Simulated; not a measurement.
**How much do the gradients of BaH₄O₃ depend on the method?**

Cell: a Materials Project structure (computed, not necessarily an observed phase), atoms as given.

Space group P2_1/m (No. 11); a = 6.2650, b = 4.1905, c = 7.0925 Å, β = 114.06°.

| site | Wyckoff | site symmetry | x | y | z |
| --- | --- | --- | --- | --- | --- |
| Ba | 2e | m | 0.3640 | 0.2500 | 0.7114 |
| H3 | 2e | m | 0.1195 | 0.7500 | 0.8835 |
| H5 | 2e | m | 0.7512 | 0.7500 | 0.8696 |
| H7 | 4f | 1 | 0.1727 | 0.5590 | 0.3204 |
| O11 | 2e | m | 0.1176 | 0.7500 | 0.3753 |
| O13 | 2e | m | 0.2852 | 0.7500 | 0.9166 |
| O15 | 2e | m | 0.7021 | 0.7500 | 0.7211 |

One atom of each set is listed.

First run. The numbers come from a DFT calculation (PBE, plane waves and PAW, scalar-relativistic, 420 eV cutoff, Γ-centred 4×6×4 k-points, Fermi–Dirac smearing 0.02 eV).

```
site  V_zz (10²¹ V/m²)     η
  Ba              3.47  0.36
  H3              4.52  0.00
  H5              4.40  0.01
  H7              2.42  0.15
 O11            -10.32  0.88
 O13             12.76  0.03
 O15             12.26  0.05
```

Second run. The same atoms and settings, except that the functional is r2SCAN and the cutoff is 500 eV.

**Question.** What does the second run give?

**Answer.** 

```csv
site,V_zz,η,change of V_zz
Ba,3.64,0.32,+0.17
H3,4.45,0.00,-0.07
H5,4.33,0.01,-0.07
H7,2.31,0.16,-0.11
O11,-10.72,0.86,-0.40
O13,13.40,0.02,+0.64
O15,12.86,0.05,+0.60
```

The largest change of V_zz is on O13, from 12.76 to 13.40. In per cent, |V_zz| changes by +5 on Ba, -5 to -1 on H, +4 to +5 on O (all sites that start above 0.5).

Without spin–orbit coupling (the program notes it for Ba) the gradients can shift by some per cent, and by up to a factor of two, as the program warns. The lattice is static: at room temperature water may turn and average the couplings of its hydrogen.
For the first run: The largest force is 0.4 eV/Å, so the atoms aren't at the calculated equilibrium and relaxing them would move these values.

Timing: of two timed runs behind this (inputs of 16 atoms), the shorter needed 41 s of wall time and the longer 77 s, on one thread of Intel Xeon Platinum 8375C (Ice Lake). Launch command: `dft run input.yaml --threads 1 --pin off --max-ram 2560MiB --backend cpu --events-out ev --progress --plain --runs-dir out`. The hosts were shared, so the times are rough. The program was a development build.
